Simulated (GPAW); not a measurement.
Runs of GPAW 26.7.0 on Rh. It takes space group Fm-3m (No. 225, cubic). Conventional cell: a = 3.796 Å, b = 3.796 Å, c = 3.796 Å, α = 90.00°, β = 90.00°, γ = 90.00°. Rh (site symmetry m-3m) has 12 Rh at 2.68 Å as nearest neighbours. 

```csv
task,level,potentials or basis,cell,k mesh,cutoff (eV),maxiter,optimizer,fmax,max steps,convergence,gap on the mesh (eV),pressure (GPa),relaxed volume (Å³/atom)
relaxation of cell and atoms,PBEsol+D4,"PAW data sets generated in the run's folder for this functional, pw",relaxed,12 × 12 × 12,600,150,BFGS,0.02 eV/Å,60,density=1e-05 forces=0.0001,none,0.0,(a)
relaxation of cell and atoms,PBEsol+D3(BJ),"PAW data sets generated in the run's folder for this functional, pw",relaxed,12 × 12 × 12,600,150,BFGS,0.02 eV/Å,60,density=1e-05 forces=0.0001,none,0.0,13.27
relaxation of cell and atoms,PBEsol,"PAW data sets generated in the run's folder for this functional, pw",relaxed to 10 GPa,12 × 12 × 12,600,150,BFGS,0.02 eV/Å,60,density=1e-05 forces=0.0001,none,9.9,-
relaxation of cell and atoms,PBEsol,"PAW data sets generated in the run's folder for this functional, pw",relaxed,12 × 12 × 12,600,150,BFGS,0.02 eV/Å,60,density=1e-05 forces=0.0001,none,0.1,13.60
single point,r2SCAN,"GPAW PAW data sets (gpaw-data 1.2.1), pw",volume scaled by 0.96,10 × 10 × 10,450,120,-,-,-,default,none,18.3,-
relaxation of cell and atoms,PBEsol,"PAW data sets generated in the run's folder for this functional, pw",relaxed to 30 GPa,12 × 12 × 12,600,150,BFGS,0.02 eV/Å,60,density=1e-05 forces=0.0001,none,30.0,-
relaxation of cell and atoms,PBEsol+D3(BJ)+ATM,"PAW data sets generated in the run's folder for this functional, pw",relaxed,12 × 12 × 12,600,150,BFGS,0.02 eV/Å,60,density=1e-05 forces=0.0001,none,0.0,(b)
relaxation of cell and atoms,PBEsol+D3,"PAW data sets generated in the run's folder for this functional, pw",relaxed,12 × 12 × 12,600,150,BFGS,0.02 eV/Å,60,density=1e-05 forces=0.0001,none,0.0,13.29
```

Alike in all rows: no spin polarisation; smearing fermi-dirac 0.05 eV.

Question: Estimate the missing entries.

Answer: (a) 13.37; (b) 13.36.

Caveats: the real-space grid changes only in steps as the cell moves (some runs); pairwise dispersion overbinds metals, which lowers pressure and volume (some runs); the cutoff is short for stress and forces, so pressures can be off by a GPa or more (some runs); the PAW data sets were made with another functional, which shifts forces and pressure a little (some runs).

A k mesh can miss the band edges, and the runs leave out spin-orbit coupling on Rh.

A gap of «none» marks a metal or a gap under the smearing width.

Run times: 8 timed runs behind this needed 12 to 43 s of wall time each (median 30 s), on one thread of various AMD EPYC and Intel Xeon processors. For example: PBEsol cell relaxation (3 runs), 12 to 21 s each; r2SCAN single point, 27 s; PBEsol+D3 cell relaxation, 33 s; PBEsol+D3(BJ) cell relaxation, 35 s; PBEsol+D4 cell relaxation, 43 s. This isn't a like-for-like benchmark. The hosts were shared with other jobs, which can slow a run.
